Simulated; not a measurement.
**Field gradients at the nuclei of NaCuO$_{2}$**

```xyz
4
Lattice="3.1740 -1.3682 0.0000 3.1740 1.3682 0.0000 -3.0666 0.0000 5.2166" Properties=species:S:1:pos:R:3 pbc="T T T"
Na   -1.5333    0.0000    2.6083
Cu    0.0000    0.0000    0.0000
O     2.9129    0.0000    1.1896
O     0.3684    0.0000    4.0270
```

Atoms are numbered in the order listed.

Structure from Materials Project entry mp-4541 (possibly hypothetical), not relaxed further.

Methods: DFT, r2SCAN, all-electron PAW with datasets made for the crystal, scalar-relativistic; DFT, r2SCAN, PAW with the program's default frozen-core files, scalar-relativistic.

For the crystal-made all-electron datasets (AE datasets): a Γ-centred 10×10×5 k mesh, Fermi–Dirac smearing of 0.02 eV, cutoff 520 eV (chosen by the program for this cell), no spin polarisation. PAW takes a cutoff of 500 eV at this cell (files made with PBE, cores remade for this functional). The runs share mesh, smearing and spin set-up.

Vzz is the principal value of largest size of the traceless field-gradient tensor, in 10²¹ V/m², and η = (Vxx − Vyy)/Vzz with |Vzz| ≥ |Vyy| ≥ |Vxx|.

Problem. Give the field gradient at each independent site.

Solution. 
```tsv
site	site symmetry	Vzz (η), AE datasets	Vzz (η), PAW
Na1	2/m	1.59 (η = 0.15)	1.54 (η = 0.14)
Cu2	2/m	-14.29 (η = 0.20)	-13.99 (η = 0.21)
O3	m	-11.50 (η = 0.15)	-11.63 (η = 0.14)
```

Problem. Taking Q(O-17) = -0.0256 b, what quadrupole coupling constant follows at O3 from AE datasets?

Solution. Cq = eQVzz/h = 24.180 MHz × -0.0256 × (-11.50) = 7.12 MHz.

Problem. Taking Q(Na-23) = 0.104 b, what quadrupole coupling constant follows at Na1 from AE datasets?

Solution. Cq = eQVzz/h = 24.180 MHz × 0.104 × (1.59) = 4 MHz.

Time and hardware: of two timed runs behind this (inputs of 4 atoms), the shorter took 41 s of wall time and the longer 2 min, on one thread (processor not recorded). Launch command: `dft run input.yaml --threads 1 --pin off --max-ram 3072MiB --backend cpu --events-out ev --progress --plain --runs-dir out`. The program was a development build.
